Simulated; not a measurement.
## Calculated with an electronic-structure code: NbN, relaxation

Launch command:

```bash
dft run input.yaml --threads 2 --pin off --max-ram 3584MiB --backend cpu --events-out ev --progress --plain --runs-dir out
```

Input:

```yaml
crystal:
  lattice:
    - [2.99371052, 0.0, 0.0]
    - [-1.49685526, 2.59263201, 0.0]
    - [0.0, 0.0, 5.58785603]
  atoms:
    - { symbol: "N", position: [0.0, 0.0, 0.0] }
    - { symbol: "N", position: [0.0, 0.0, 0.5] }
    - { symbol: Nb, position: [0.3333, 0.6667, 0.25], spin: 1, spin_axis: [0.0, 0.0, 1.0] }
    - { symbol: Nb, position: [0.6666, 0.3333, 0.75], spin: 1, spin_axis: [0.0, 0.0, 1.0] }
  symmetry: { tolerance: 0.0003 }
kpoints:
  mp_grid: { grid: [7, 7, 4], shift: [0, 0, 0] }
magnetization:
  noncollinear: true
  spin_orbit: true
scf:
  occupations: { method: fermi_dirac, width: 0.0281 }
  lower_state_search: "off"
hamiltonian:
  pseudopotentials: { kind: paw_fr }
  xc: pbe
basis:
  ecutwfc: 420
  fft_grid_basis: typed
relax:
  max_steps: 40
  cell: { p_target: 0.0 }
  f_tol: 0.03
output:
  forces: true
  stress: true
  eigenvalues: true
  bader: true
  populations: true
  elf: true
  write_potential: true
  volumetric_format: npy
  dos:
    e_range: [-12, 8]
    de: 0.05
    projected: { site_lists: { "N": ["N"], Nb: [Nb] } }
    method: { smearing: { sigma: 0.1, scheme: gaussian } }
checkpoint:
  read: saved_state
```

Origin of the cell: a database entry, scaled a little.

The saved state is a converged single point of the same cell.

Steps («new basis» is an SCF on plane waves selected anew at the same cell):

```
step  ΔF (meV/atom)  max force component (eV/Å)  P (GPa)  volume (Å³)  SCF iterations   step was
   1            0.0                       0.000    -3.19        43.37              12   accepted
   2           -1.4                       0.000     1.26        42.76               7   accepted
   3           -1.4                       0.000    -0.08        42.94               7   accepted
   4           -1.4                       0.000    -0.07        42.94               7   accepted
   5           -1.4                       0.000     0.00        42.93               6   accepted
   6           -1.1                       0.000    -0.04        42.93               5  new basis
```

Before:

Space group P6_3/mmc (No. 194); the run's cell has a = 2.994 Å, b = 2.994 Å, c = 5.588 Å, α = 90.00°, β = 90.00°, γ = 120.00°. Shortest distances: N–Nb 2.22 Å, N–N 2.79 Å, Nb–Nb 2.99 Å.

The relaxed structure.

Space group P6_3/mmc (No. 194); the run's cell has a = 2.986 Å, b = 2.986 Å, c = 5.560 Å, α = 90.00°, β = 90.00°, γ = 120.00°. Shortest distances: N–Nb 2.21 Å, N–N 2.78 Å, Nb–Nb 2.99 Å.

```xyz
4
Lattice="2.9858 0.0000 0.0000 -1.4929 2.5858 0.0000 0.0000 0.0000 5.5603" Properties=species:S:1:pos:R:3 pbc="T T T"
N     0.0000    0.0000    0.0000
N     0.0000    0.0000    2.7801
Nb    0.0000    1.7239    1.3901
Nb    1.4929    0.8619    4.1702
```

| Quantity | Value |
| --- | --- |
| Free energy lowered by | 1.1 meV/atom |
| Volume change | -1.02 % |
| Final pressure | -0.04 GPa |
| Relaxation steps listed | 6 |
| Formation energy (elements under the same functional, gases as molecules, uncorrected) | -1.109 eV/atom |

Caveats: a starting moment was lost; no moments, though an odd count or open d shells may carry them; the k mesh is coarse if the cell is a metal; the relaxation held the start's symmetry, so the end may be a saddle point.

The run took 84 s of wall time on 2 CPU thread(s) of a shared host, from a saved density.
